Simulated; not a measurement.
## Run on MnAu (P4/mmm) — free moments

Computed with an electronic-structure code, DFT, PBE, all-electron LAPW, scalar-relativistic.

Command: `dft run input.yaml --threads 1 --pin off --max-ram 3072MiB --backend cpu --events-out ev --progress --plain --runs-dir out`

```yaml
crystal:
  lattice:
    - [3.188725, 0.0, 0.0]
    - [0.0, 3.188725, 0.0]
    - [0.0, 0.0, 3.309863]
  atoms:
    - { symbol: Mn, position: [0.5, 0.5, 0.5], spin: 4.0 }
    - { symbol: Au, position: [0.0, 0.0, 0.0] }
magnetization:
  spin_polarized: true
kpoints:
  mp_grid: { grid: [10, 10, 10] }
scf:
  occupations: { method: fermi_dirac, width: 0.03 }
  lower_state_search: "off"
hamiltonian:
  xc: pbe
  pseudopotentials: { kind: all_electron, lapw: { basis_error: 0.001 } }
output:
  forces: true
  stress: true
  eigenvalues: false
  populations: true
```

The program prints:

```
settings of this run that can trade accuracy for cost: output.eigenvalues: false. Do not mix this run's numbers with those of runs without the same settings; the input reference describes each key
Mn: projections on atomic orbitals take those of the free atom 1s2 2s2 2p6 3s2 3p6 3d5 4s2, of charge +0.00 (hamiltonian.pseudopotentials.projection_atoms)
Au: projections on atomic orbitals take those of the free atom 1s2 2s2 2p6 3s2 3p6 3d10 4s2 4p6 4d10 4f14 5s2 5p6 5d10 6s1, of charge +0.00 (hamiltonian.pseudopotentials.projection_atoms)
LAPW: plane waves up to 8.067 Å⁻¹, error target 1.0e-3 eV per atom; small_component_spin mean_spin; Mn in spheres of 1.355 Å, 15 of its electrons in bands, Dirac shells []; Au in spheres of 1.442 Å, 43 of its electrons in bands, Dirac shells [] (how accurate: hamiltonian.pseudopotentials.lapw.basis_error, Limitations)
Engine: dft
Pseudopotentials: kind: all_electron
Pseudopotential: Mn, LAPW, valence charge 15, lapw/all_electron/scalar/gaussian/Mn, Koelling and Harmon's equation, gaussian nucleus
Pseudopotential: Au, LAPW, valence charge 43, lapw/all_electron/scalar/gaussian/Au, Koelling and Harmon's equation, gaussian nucleus
Functional definition: PBE
  parameter kappa = 0.804
  parameter beta = 0.06672455060314922
  exchange = pbe_x(kappa = kappa, mu = beta*pi^2/3)
  correlation = pbe_c(beta = beta)
Crystal: 2 atoms, lattice volume = 33.655 Å³
Basis set: ecut = 247.95868562031788 eV, 289 PW (Γ), exchange–correlation at level 2
Bands: 38, of which v1, the nominal top of the filled ones, is band 29 counted from 1 (28 counted from 0)
Symmetry: 16 space group operations
Space group: P4/mmm (ITA 123), of the structure as read, at distance tolerance 3.2e-5 Å
Magnetic group: BNS 123.339 (UNI 999), of the structure as read, at distance tolerance 3.2e-5 Å
k-points: 126 of 1000
Non-local potential: Mn, projectors of the file, none
Non-local potential: Au, projectors of the file, none
Initial density: superposition of atomic densities (chi_scale 0.1, normalization cell, long waves kept (reshape's long-wave potential 0.00 eV rms))
Starting moments: Σ|m| = 4 μB on 1 of 2 sites
Initial wavefunctions: plane waves of lowest kinetic energy (no species holds an atomic orbital)
Functional: x = pbe(κ = 0.804, μ = 0.2195149727645171), c = pbe(β = 0.06672455060314922)
iter 1 solved again at ethr=5.11e-3 eV; its pass at ethr=1.00e-1 eV (dr2=2.96e0 eV) is discarded
SCF iter   1: F=—  HF=-548754.464587 eV  |F-HF|=—  |Δ(HF+E_count)|=         —  Δρ=4.24e-2 (↑2.67e-2 ↓4.24e-2)  dr2=2.96e0  dr2_m=2.36e-2  M=3.755 μB ∫|m|=3.812 μB  β_m=0.30  ethr=5.11e-3  ⟨swp⟩=2.0  Hψ=60720  notcnv=0
preconditioner: auto → Kerker (q_TF=auto, 2.987 Å⁻¹)  [metal: Δε(μ)=0.005 eV  Ē_g=11.126 eV  σ=0.030 eV  W_gap=0.04  n_scr=18 (ndim 8)  ℏωp=27.2 eV  f_vac=0.000  D(μ)=2.75/eV (n_scr^D=28)]
spin=Collinear: Kerker preconditioning applied to the charge; magnetization (m = ρ↑ − ρ↓) channel mixes plain (no charge-response kernel on spin).
[...]
the basis was enlarged: its passes take 501.6 KiB over the memory plan, 2 of 2 planned eigensolver slots
[...]
SCF iter  11: F=—  HF=-548753.022014 eV  |F-HF|=—  |Δ(HF+E_count)|=   2.47e-6  Δρ=2.21e-5 (↑2.10e-5 ↓2.21e-5)  dr2=4.64e-7  dr2_m=1.99e-9  M=4.195 μB ∫|m|=4.339 μB  β_m=0.83  ethr=4.79e-8  ⟨swp⟩=2.0  Hψ=26831  notcnv=0
SCF iter  12: F=—  HF=-548753.022014 eV  |F-HF|=—  |Δ(HF+E_count)|=   7.30e-8  Δρ=1.28e-5 (↑1.22e-5 ↓1.28e-5)  dr2=3.45e-7  dr2_m=1.49e-10  M=4.194 μB ∫|m|=4.339 μB  β_m=0.91  ethr=8.00e-10  ⟨swp⟩=2.5  Hψ=27331  notcnv=0
SCF iter  13: F=—  HF=-548753.022014 eV  |F-HF|=—  |Δ(HF+E_count)|=   8.72e-8  Δρ=7.32e-6 (↑6.58e-6 ↓7.32e-6)  dr2=1.35e-7  dr2_m=1.30e-10  M=4.194 μB ∫|m|=4.339 μB  β_m=0.88  ethr=5.95e-10  ⟨swp⟩=2.4  Hψ=27035  notcnv=0
SCF iter  14: F=-548753.022014 eV  HF=-548753.022014 eV  |F-HF|=1.54e-8  |Δ(HF+E_count)|=   5.19e-8  Δρ=1.24e-6 (↑8.28e-7 ↓1.24e-6)  dr2=1.60e-9  dr2_m=4.23e-11  M=4.194 μB ∫|m|=4.339 μB  ethr=2.33e-10  ⟨swp⟩=2.0  Hψ=26831  notcnv=0
SCF 1 converged in 14 iterations: F = -548753.022014 eV  dr2 = 1.60e-9
SCF converged after 14 iterations
Magnetization: 4.1945 μB (31.0972 up, 26.9028 down)
Absolute magnetization: 4.3392 μB (∫|ρ↑−ρ↓|)
Spin contamination: 0.1244 ħ² per cell (⟨S²⟩ above its minimum at these occupations)
Per-site moments (μB) at R_I (Å): [(4.05767332864092, 1.3546156476230167), (0.0835554680625421, 1.442307947931157)]
Free energy (F): -548753.022014 eV
Harris-Foulkes:  -548753.022014 eV  (|F-HF|=1.54e-8)
Internal energy: -548753.018773 eV  (E = F + TS)
E sigma→0 (E₀):  -548753.020393 eV
Entropy (-TS):   -0.003240 eV (-1.620 meV/atom)
Fermi energy:    19.465034 eV
--- Per-component energies (eV) ---
  E_band       = -4283.269174
  E_kinetic    = 621449.017133
  E_xc         = -11339.526857
  E_electrostatic = -1158862.509050  (all electrons and nuclei)
  E_smearing   = -0.003240  (= −TS)
  E_closure    = 0.000000  (closes the sum)
  E_atoms      = -548740.399600  (free atoms, spherical and without spin; not in F)
  Σ components = -548753.022014   (vs F -548753.022014, Δ=0.00e0)
  Basis errors (estimates in eV, not in F): energy 2.8e-4 per atom: plane waves 2.4e-4 (1.2e-4 summed), levels above the bands 3.8e-104, relativity 3.4e-8, radial functions 3.7e-5, core shells 1.3e-8; eigenvalues (radial functions only) 2.6e-6; not estimated: angular momenta, meshes, grids; target (lapw.basis_error) 1.0e-3; muffin-tin radii Mn 1.355 Å, Au 1.442 Å
--- Forces (eV/Å), atoms counted from 1 ---
  atom   1  Mn    -0.00000000     0.00000000     0.00000000
  atom   2  Au    -0.00000000    -0.00000000     0.00000000
  max |Σ_I F_I| component: 7.00e-30 eV/Å
--- Stress (GPa, compression-positive) ---
       -0.914772       0.000000       0.000000
        0.000000      -0.914772       0.000000
        0.000000       0.000000      -1.199847
  P = ⅓ Tr σ = -1.0098 GPa (-10.098 kbar)
--- Löwdin populations: 2 sites ---
  site symbol       q [e]    m [muB]
     0     Mn     24.5626     4.1864
     1     Au     78.9727     0.0787
  spilling = 0.004468 (of n_electrons = 104.000000)
settings of this run that can trade accuracy for cost: output.eigenvalues: false. Do not mix this run's numbers with those of runs without the same settings; the input reference describes each key
```

populations.tsv:

```
# site	symbol	l	j	q_up	q_dn
# orbitals = lowdin
# n_electrons = 104.000000
# spilling = 0.004468
# projection_atom_Mn: 1s2 2s2 2p6 3s2 3p6 3d5 4s2
# projection_atom_Au: 1s2 2s2 2p6 3s2 3p6 3d10 4s2 4p6 4d10 4f14 5s2 5p6 5d10 6s1
0	Mn	0_1S	-	0.999998	0.999998
0	Mn	0_2S	-	0.999862	0.999879
0	Mn	0_3S	-	0.996346	0.996902
0	Mn	0_4S	-	0.511656	0.478343
0	Mn	1_2P	-	2.999997	2.999997
0	Mn	1_3P	-	2.999732	2.999501
0	Mn	2_3D	-	4.866888	0.713484
1	Au	0_1S	-	1.000000	1.000000
1	Au	0_2S	-	0.999997	0.999997
1	Au	0_3S	-	0.999966	0.999962
1	Au	0_4S	-	0.999665	0.999624
1	Au	0_5S	-	0.995325	0.994729
1	Au	0_6S	-	0.619542	0.675703
1	Au	1_2P	-	3.000000	3.000000
1	Au	1_3P	-	3.000000	3.000000
1	Au	1_4P	-	2.999992	2.999984
1	Au	1_5P	-	2.999080	2.998226
1	Au	2_3D	-	5.000000	5.000000
1	Au	2_4D	-	4.999998	4.999997
1	Au	2_5D	-	4.912134	4.778802
1	Au	3_4F	-	6.999998	6.999995
```

Site moments (μB): Mn1 4.06, Au2 0.08. Cell moment 4.19 μB.

The magnetic group in the log treats spin as a scalar label, without spin–orbit coupling.

The runs typed with the search for lower states off end where their start leads. Spin–orbit coupling is left out although heavy atoms are present. These are results for the start and cell typed. The real compound can order otherwise, in a larger cell, or not at all, since semilocal functionals at zero temperature often overstate magnetism.

It took 56 s on 1 thread of Intel(R) Xeon(R) 6975P-C (Granite Rapids), with other jobs on the host, peak memory 0.9 GiB.
